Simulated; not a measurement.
# BaAlGe: how the axes shrink under pressure

BaAlGe, P-6m2, a = 4.382 Å, c = 5.174 Å. The structure is a Materials Project entry; whether it is the stable form wasn't checked. The program: PBE, PAW, 420 eV, Γ-centred 12×12×8 mesh on 3 atoms, Gaussian smearing 0.10 eV; no spin polarisation. Cell and atoms are relaxed at each pressure, and no other structure is tried, so the rows at high pressure may lie past a change of phase. y = 100 ln(c/c0) with c0 = 5.1737 Å, so nearly a change in per cent. The pressures are the targets, met within 0.01 GPa.

```tsv
P (GPa)	y	100 ln(a/a0)
-3.0	?	?
0.0	0.00	0.00
3.0	-2.96	-1.57
8.0	-6.80	-3.49
15.0	-11.19	-5.39
30.0	-19.63	-8.00
```

Fit y = c1 P + c2 P² to the other rows, give the linear compressibility along c, and predict the missing y.

Least squares on the rows shown. y = −0.88224 P + 0.0076632 P². The linear compressibility along c is −c1/100 = 8.82 per TPa, against 4.76 along a from the same fit to the last column (its missing entry is 2.35): the crystal is softer along c at low pressure. The runs next to zero pressure give 11.74 and 6.55, so a parabola over the whole range misstates the start. With a term in P³ added, the coefficient of P becomes -1.039, 18 % more, which shows how far this figure hangs on the form. At P = -3.0 the fit asked for gives 2.72. The run gave 4.07, so the fit is 1.35 too low, 5.7 % of the span of the series, against an rms of 0.28 on the fitted rows. The row lies outside the fitted range. With a term in P³ added, a fit to the same known rows predicts 3.37, which recovers part of the miss; the known rows don't hold the rest.

The mesh isn't the same in all rows (12×12×8, 12×12×10).

Cost: 6 of the runs behind this (inputs of 3 atoms) took 64 s to 1.9 min of wall time each (median 76 s), on one thread (processor not recorded). Among them: PBE cell relaxation, 67 s. The program was a development build.
